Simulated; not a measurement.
## Formation energy of YNi₂B₂C

The computed numbers are results of r²SCAN, scalar-relativistic (collinear spin) in a plane-wave PAW code at 500 eV, 12×12×12 k-mesh, Gaussian smearing of 0.05 eV. The datasets are the program's generated set soft_2.

The chain of runs began from a structure of the Materials Project database, expanded in volume; all values here are this work's own. Such entries can be computed or ordered models and not known phases.

The structure is tetragonal, space group I4/mmm (No. 139). Conventional cell: a = 3.520 Å, b = 3.520 Å, c = 10.393 Å, α = 90.00°, β = 90.00°, γ = 90.00°. B (site symmetry 4mm) is surrounded by 1 C at 1.49 Å. C (site symmetry 4/mmm) has 2 B at 1.49 Å as nearest neighbours. Around Ni (site symmetry -4m2) lie 4 B at 2.08 Å. Y (site symmetry 4/mmm) is surrounded by 4 C at 2.49 Å. (Neighbours are counted to 15 % beyond the shortest distance.)

The elements were computed in their standard states with the same datasets, cutoff and functional. Absolute energies hang on the potentials; compare differences alone.

Energy of the relaxed cell (6 atoms, smearing extrapolated to zero): -16118.480 eV. Elements, in eV/atom: B -156.554, C -251.670, Ni -5845.289, Y -3859.708.

Question: What is the formation energy?

Answer: [-16118.480 − (2 × -156.554 + 1 × -251.670 + 2 × -5845.289 + 1 × -3859.708)] / 6 = -0.57 eV/atom, or -55 kJ per mole of atoms.

The value is for 0 K, without zero-point energy. A negative value shows stability against the elements alone, not against other compounds or structures.

The calculation's cell holds 57 valence electrons, an odd number. Without magnetic order each band takes two, so one stays part-filled and the crystal must be a metal. (Only strong correlation, outside this picture, could make a Mott insulator of it.)

The starting moments died out; a magnetic state reached from other starts isn't excluded.

The r2SCAN single point behind this (6 atoms in its input) took 4.6 min (wall time) on 4 threads of Arm Neoverse V1, with a peak memory of 1.8 GiB. Launch command: `dft run input.yaml --threads 4 --pin off --max-ram 7168MiB --backend cpu --events-out ev --progress --plain --runs-dir out`. The host was shared, and the program was a development build.
